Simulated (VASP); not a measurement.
Crystal: InAg.

```
In Ag
1.0
     3.46479    0.00000    0.00000
     0.00000    3.46479    0.00000
     0.00000    0.00000    3.46479
In Ag
1 1
Direct
  0.50000 0.50000 0.50000
  0.00000 0.00000 0.00000
```

The cell comes from a database or a generator and needn't be the stable form of this composition.

* Program: VASP 6.6.1
* Task: relaxation of cell and atoms
* Functional: PBEsol
* Potentials or basis: VASP PAW PBE potentials, release 64 (In_d, Ag)
* Cutoff: 600 eV
* k mesh: 8 × 8 × 8
* Occupations: fermi-dirac, width 0.05 eV
* Spin: no spin polarisation

At the start: pressure -2.6 GPa; volume 20.80 Å³/atom.

Where does the relaxation end?

Over 3 steps the energy falls by 6.6 meV/atom and the volume is 20.01 Å³/atom (-3.8 %); space group Pm-3m (No. 221, to 0.05 Å).

Step by step:
| step | energy change (eV) | largest force (eV/Å) | pressure (GPa) | volume (Å³) |
| --- | --- | --- | --- | --- |
| 1 | 0.0000 | 0.0000 | -2.56 | 41.59 |
| 2 | -0.0124 | 0.0000 | 0.76 | 39.62 |
| 3 | -0.0133 | 0.0000 | 0.01 | 40.01 |

Final structure:
```yaml
crystal:
  lattice:
    - [3.42026, 0.00000, 0.00000]
    - [0.00000, 3.42026, 0.00000]
    - [0.00000, 0.00000, 3.42026]
  atoms:
    - { symbol: In, position: [0.50000, 0.50000, 0.50000] }
    - { symbol: Ag, position: [0.00000, 0.00000, 0.00000] }
```

Caveat: the PAW data sets were made with another functional, which shifts forces and pressure a little.

Timing: the PBEsol cell relaxation behind this (2 atoms in its input) took 34 s on one MPI rank of Intel Xeon Platinum 8488C (Sapphire Rapids). Command: `mpirun -np 1 vasp_std > vasp.out`. The host was shared with other jobs, which can slow a run.
